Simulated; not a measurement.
## Ga2AsP: the effect of functional

Crystal: Ga2AsP.

```xyz
4
Lattice="1.9250 1.1114 6.2863 -1.9250 1.1114 6.2863 0.0000 -2.2228 6.2863" Properties=species:S:1:pos:R:3 pbc="T T T"
As    0.0000    0.0000   16.5027
Ga    0.0000    0.0000    9.3824
Ga    0.0000    0.0000    0.0461
P     0.0000    0.0000    7.0717
```

The cell comes from a database or a generator and needn't be the stable form of this composition.

The cell isn't the ideal one: volume scaled by 0.94.

Alike in all runs:

| Property | Result |
| --- | --- |
| Program | unnamed code |
| Task | single point |
| Potentials or basis | built-in PAW |
| k mesh | 8 × 8 × 8 |
| Occupations | fermi-dirac, width 0.05 eV |
| Spin | no spin polarisation |

```tsv
functional	cutoff	gap on the mesh (eV)	pressure (GPa)	largest force (eV/Å)
LDA	420 eV (not typed: the program's choice for these potentials)	?	?	?
PBEsol	420 eV (not typed: the program's choice for these potentials)	1.20	4.9	0.08
r2SCAN	500 eV (not typed: the program's choice for these potentials)	1.60	5.7	0.07
```

**Question.** What does the run with functional LDA give?

**Answer.** gap on the mesh 1.16 eV; pressure 2.5 GPa; largest force 0.06 eV/Å.

Caveats: the PAW data sets come from PBE, with cores solved anew for the run's functional, which leaves a small shift of forces and pressure.

A k mesh can miss the band edges.

Runs at the PBE level aren't shown here.

Wall times with 4 atoms in the input: LDA single point, 7.4 s; PBEsol single point, 13 s; r2SCAN single point, 16 s. They ran on one thread of Intel Xeon at 2.3 GHz. Launch command: `dft run input.yaml --threads 1 --pin off --max-ram 3584MiB --backend cpu --events-out ev --progress --plain --runs-dir out`. Each time covers all that its run computed. The hosts were shared with other jobs. The program was a development build.
